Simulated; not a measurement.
**Two states of CrF₃**

```
Cr F
1.0
     2.37251    1.36977    4.37456
    -2.37251    1.36977    4.37456
     0.00000   -2.73955    4.37456
Cr F
2 6
Direct
  0.00000 0.00000 0.00000
  0.50000 0.50000 0.50000
  0.89190 0.60810 0.25000
  0.25000 0.89190 0.60810
  0.60810 0.25000 0.89190
  0.10810 0.39190 0.75000
  0.75000 0.10810 0.39190
  0.39190 0.75000 0.10810
```

The numbers come from plane-wave PAW DFT: r2SCAN, with U = 7.52 eV and J = 0.5 eV on Cr d (atomic projectors), 500 eV, 5×5×5 Γ-centred k points, fermi-dirac occupations (width 0.0127 eV). Nothing was relaxed.

State A: Cr1 up, Cr2 down (collinear spin). State B: Cr1 down, Cr2 down (collinear spin).

Question: Compare the two self-consistent states.

Answer: State B is lower by 1.7 meV an atom at zero smearing.

```json
{"state": "A", "free energy (meV/atom)": "1.7", "largest moment in a small sphere (μB)": "2.40", "net moment (μB/cell)": "0.00", "gap on mesh (eV)": "5.12", "pressure (GPa)": "18.0", "largest force (eV/Å)": "0.74"}
{"state": "B", "free energy (meV/atom)": "0.0", "largest moment in a small sphere (μB)": "2.42", "net moment (μB/cell)": "6.00", "gap on mesh (eV)": "4.36", "pressure (GPa)": "18.2", "largest force (eV/Å)": "0.77"}
```

Origin: a database entry at a rescaled volume. Caveats: atoms or cell far from equilibrium; an odd or shifted mesh can miss the band edges, so this level's true gap may be smaller.

Timing: of two timed runs behind this (inputs of 8 atoms), the shorter needed 82 s of wall time and the longer 3.9 min, on one thread (processor not recorded). The program was a development build.
